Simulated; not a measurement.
The system is NiSe (Sederholmite).

```
Se Ni
1.0
     3.66130    0.00000    0.00000
    -1.83065    3.17078    0.00000
     0.00000    0.00000    5.35620
Se Ni
2 2
Direct
  0.66667 0.33333 0.75000
  0.33333 0.66667 0.25000
  0.00000 0.00000 0.50000
  0.00000 0.00000 0.00000
```

* Program: an electronic-structure code
* Task: relaxation of cell and atoms
* Functional: PBE
* Dispersion: D3(BJ)
* Potentials or basis: built-in PAW
* Cutoff: 420 eV (not typed: the program's choice for these potentials)
* k mesh: 8 × 8 × 5
* Occupations: fermi-dirac, width 0.05 eV
* Spin: collinear spin, ferromagnetic start
* Starting moments: [0.0, 0.0, 1.0, 1.0] μB

At the start: volume 15.55 Å³/atom.

Problem. How do energy, volume and symmetry change on relaxing?

Solution. It ends after 5 steps and the volume is 14.98 Å³/atom (-3.6 %); space group P6_3/mmc (No. 194, to 0.05 Å); moment 0.00 μB per cell.

The path:
```
step  energy change (eV)  largest force (eV/Å)  volume (Å³)
   1              0.0000                0.0000        62.18
   2             -0.0364                0.0000        60.44
   3             -0.0401                0.0000        59.86
   4             -0.0401                0.0000        59.92
   5             -0.0395                0.0000        59.92
```

Final structure:
```
Se Ni
1.0
     3.65181    0.00000    0.00000
    -1.82591    3.16256    0.00000
     0.00000    0.00000    5.18866
Se Ni
2 2
Direct
  0.66667 0.33333 0.75000
  0.33333 0.66667 0.25000
  0.00000 0.00000 0.50000
  0.00000 0.00000 0.00000
```

Caveat: the plane-wave basis is chosen anew once the cell has moved, so the energies of steps on either side of that aren't comparable; the starting moments weren't kept.

Cost: the PBE+D3(BJ) cell relaxation behind this (4 atoms in its input) took 29 s of wall time on 2 threads of Arm Neoverse V1, with a peak memory of 0.4 GiB. Command: `dft run input.yaml --threads 2 --pin off --max-ram 5120MiB --backend cpu --events-out ev --progress --plain --runs-dir out`. The host was shared with other jobs. The program was a development build.
